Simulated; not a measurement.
Runs of the program on LaSb. It takes space group Fm-3m (No. 225, cubic). Conventional cell: a = 6.490 Å, b = 6.490 Å, c = 6.490 Å, α = 90.00°, β = 90.00°, γ = 90.00°. La (site symmetry m-3m) is surrounded by 6 Sb at 3.25 Å. Around Sb (site symmetry m-3m) lie 6 La at 3.25 Å.

```csv
task,level,spin,cell,k mesh,cutoff (eV),points for each segment of the path,gap on the mesh (eV),pressure (GPa),relaxed volume (Å³/atom)
band structure,BLYP,off,as given,7 × 7 × 7,420,14,none,4.7,-
band structure,PBEsol,"SOC, no magnetisation",as given,5 × 5 × 5,420,14,none,-1.1,-
band structure,r2SCAN,off,as given,7 × 7 × 7,500,14,none,2.0,-
relaxation of cell and atoms,LDA,off,relaxed,7 × 7 × 7,420,-,none,0.0,(b)
relaxation of cell and atoms,revPBE,off,relaxed,7 × 7 × 7,420,-,-,0.0,(a)
```

Alike in all rows: potentials or basis built-in PAW; smearing fermi-dirac 0.05 eV.

Q: Fill in the values left out.

A: (a) 35.84; (b) 32.80.

Caveats: the PAW data sets come from PBE, with cores solved anew for the run's functional, which leaves a small shift of forces and pressure; spin-orbit coupling is left out, which moves the levels of the heavy elements (some runs); the plane-wave basis is chosen anew once the cell has moved, so the energies of steps on either side of that aren't comparable (some runs); the magnetic or orbital state may not be the lowest (some runs).

A k mesh can miss the band edges, and rows without SOC leave out spin-orbit coupling on La, Sb.

A gap of «none» marks a metal or a gap under the smearing width.

Runs at the PBE level aren't shown here.

Wall time of the runs with 2 atoms in the input: LDA cell relaxation, 3.8 s; BLYP band structure, 8.7 s; revPBE cell relaxation, 13 s; r2SCAN band structure, 22 s; PBEsol band structure with spin-orbit coupling, 30 s. They ran on 2 threads of AMD EPYC 7571 or Intel Xeon Platinum 8488C (Sapphire Rapids). Each time covers all that its run computed. The hosts were shared, so the times are rough. The program was a development build.
